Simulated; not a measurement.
Write the native input for the program that does the following.

```yaml
Task: relaxation of cell and atoms
Functional: RPBE
Dispersion: D3(BJ)
Potentials_or_basis: built-in PAW
Cutoff: "420 eV (not typed: the program's choice for these potentials)"
k_mesh: 10 × 10 × 3
Occupations: fermi-dirac, width 0.05 eV
Spin: no spin polarisation
```

Crystal: MoS2.

```
Mo S
1.0
     3.16900    0.00000    0.00000
    -1.58450    2.74443    0.00000
     0.00000    0.00000   12.32400
Mo S
2 4
Cartesian
  1.5845 0.9148 9.2430
  0.0000 1.8296 3.0810
  1.5845 0.9148 4.6461
  0.0000 1.8296 10.8081
  1.5845 0.9148 1.5159
  0.0000 1.8296 7.6779
```

The input as run:

input.yaml

```yaml
crystal:
  lattice:
    - [3.169, 0.0, 0.0]
    - [-1.5845, 2.7444345046, 0.0]
    - [0.0, 0.0, 12.324]
  atoms:
    - { symbol: Mo, position: [0.6666666667, 0.3333333333, 0.75] }
    - { symbol: Mo, position: [0.3333333333, 0.6666666667, 0.25] }
    - { symbol: S, position: [0.6666666667, 0.3333333333, 0.377] }
    - { symbol: S, position: [0.3333333333, 0.6666666667, 0.877] }
    - { symbol: S, position: [0.6666666667, 0.3333333333, 0.123] }
    - { symbol: S, position: [0.3333333333, 0.6666666667, 0.623] }
hamiltonian:
  xc: rpbe
  pseudopotentials: { kind: paw }
  dispersion: d3bj
kpoints:
  mp_grid: { grid: [10, 10, 3] }
scf:
  occupations: { method: fermi_dirac, width: 0.05 }
output:
  forces: true
  stress: true
relax:
  f_tol: 0.01
  max_steps: 40
  cell: { stress_tol: 0.05 }
```

Potentials or basis: built-in PAW.

Launch:

```sh
$ dft run input.yaml --threads 2 --pin off --max-ram 5632MiB --backend cpu --events-out ev --progress --plain --runs-dir out
```

Results of the run:

```
Relaxed volume                         : 14.49 Å³/atom
Relaxed cell                           : a = 2.990 Å, b = 2.990 Å, c = 11.228 Å, α = 90.00°, β = 90.00°, γ = 120.00°
Space group after relaxing (to 0.05 Å) : P6_3/mmc (No. 194)
Energy gained by relaxing              : 150.0 meV/atom
Ionic steps                            : 8
Pressure after relaxing                : 0.0 GPa
```

Caveat: the volume moved by over 15 %; the plane-wave basis is chosen anew once the cell has moved, so the energies of steps on either side of that aren't comparable; the volume moved by -19 % from the deposited cell, more than functionals usually miss; the PAW data sets come from PBE, with cores solved anew for the run's functional, which leaves a small shift of forces and pressure.

It took 79 s on 2 threads of Intel(R) Xeon(R) Processor @ 2.50GHz (Skylake/Cascade Lake), on a shared host, peak memory 0.45 GiB.
